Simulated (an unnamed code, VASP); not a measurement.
## Two plane-wave programs on HfH3

```
CELL_PARAMETERS angstrom
-1.51737 1.51271 3.06452
1.50010 -1.52301 3.06101
1.54683 1.55246 -3.06970
ATOMIC_POSITIONS crystal
Hf 0.99757 0.99572 0.99089
H 0.73274 0.25752 0.48570
H 0.22152 0.72144 0.48195
H 0.50363 0.51251 0.97904
```

Change from the starting cell: kmesh displaced: [1, 1, 1] Gamma-centred.

Alike in both runs: task single point; functional PBEsol; k mesh 1 × 1 × 1; occupations gaussian, width 0.1 eV; no spin polarisation.

|  | VASP | unnamed code |
| --- | --- | --- |
| version | VASP 6.6.1 | unnamed code |
| potentials or method | VASP PAW PBE potentials, release 64 (Hf_pv, H) | scalar-relativistic, plane waves, PAW |
| plane-wave cutoff (eV) | 520 | 420 |
| valence electrons in the cell | 13 | 29 |

The unnamed code gave:

* pressure (GPa): 13.4
* largest component of the traceless stress (GPa): 107.04
* rms of the force components (eV/Å): 1.944

What did VASP give for the same quantities?

Pressure (GPa): 15.2; largest component of the traceless stress (GPa): 104.24; rms of the force components (eV/Å): 1.987.

Atom by atom the forces differ by 0.060 eV/Å (rms over components). The two sets of potentials don't hold the same shells in valence.

Caveats: the k mesh is coarse (spacing up to 2.88 Å⁻¹), so the values aren't converged; so large a pressure means that the cell lies far from this level's equilibrium, or that cutoff or potentials fall short (VASP); the potentials were made for another functional, which shifts forces and pressure (VASP). The runs have no spin-orbit coupling, so splittings on Hf are missing.
